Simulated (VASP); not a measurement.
Crystal: LuNiC2.

```
CELL_PARAMETERS angstrom
3.44770 0.00000 0.00000
0.00000 2.22836 2.95700
0.00000 -2.22836 2.95700
ATOMIC_POSITIONS crystal
Lu 0.00000 0.99823 0.99823
Ni 0.50000 0.38891 0.38891
C 0.50000 0.85307 0.54479
C 0.50000 0.54479 0.85307
```

The cell is a database's computed one.

```yaml
Program: VASP 6.6.1
Task: relaxation of cell and atoms
Functional: LDA
Potentials_or_basis: VASP PAW PBE potentials, release 64 (Lu, Ni, C)
Cutoff: 600 eV
k_mesh: 12 × 10 × 10
Occupations: methfessel-paxton, width 0.1 eV
Spin: no spin polarisation
```

At the start: pressure -6.8 GPa; volume 11.36 Å³/atom.

Problem. How do energy, volume and symmetry change on relaxing?

Solution. Over 12 steps the energy falls by 9.4 meV/atom and the volume is 10.92 Å³/atom (-3.8 %); space group Amm2 (No. 38, to 0.05 Å).

Step by step:
```csv
step,energy change (eV),largest force (eV/Å),pressure (GPa),volume (Å³)
1,0.0000,0.0902,-6.81,45.44
2,0.0195,1.0870,9.54,42.34
3,-0.0313,0.4427,-0.22,44.04
4,-0.0174,1.1758,0.23,43.39
5,-0.0356,0.1184,-0.04,43.83
6,-0.0375,0.0435,-0.15,43.74
7,-0.0376,0.0705,-0.05,43.72
8,-0.0376,0.0667,-0.14,43.72
9,-0.0377,0.0376,0.22,43.66
10,-0.0377,0.0217,0.19,43.68
11,-0.0377,0.0612,-0.08,43.72
12,-0.0377,0.0066,-0.04,43.69
```

Final structure:
```
CELL_PARAMETERS angstrom
3.37986 0.00000 0.00000
0.00000 2.21497 2.91796
0.00000 -2.21497 2.91796
ATOMIC_POSITIONS crystal
Lu 0.00000 0.99851 0.99851
Ni 0.50000 0.38842 0.38842
C 0.50000 0.85377 0.54430
C 0.50000 0.54430 0.85377
```

Caveat: the PAW data sets were made with another functional, which shifts forces and pressure a little.

The LDA cell relaxation behind this (4 atoms in its input) took 16 min (wall time) on 2 MPI ranks of AMD EPYC 7R43 (Zen 3). Launch command: `mpirun -np 2 vasp_std > vasp.out`. The host was shared with other jobs.
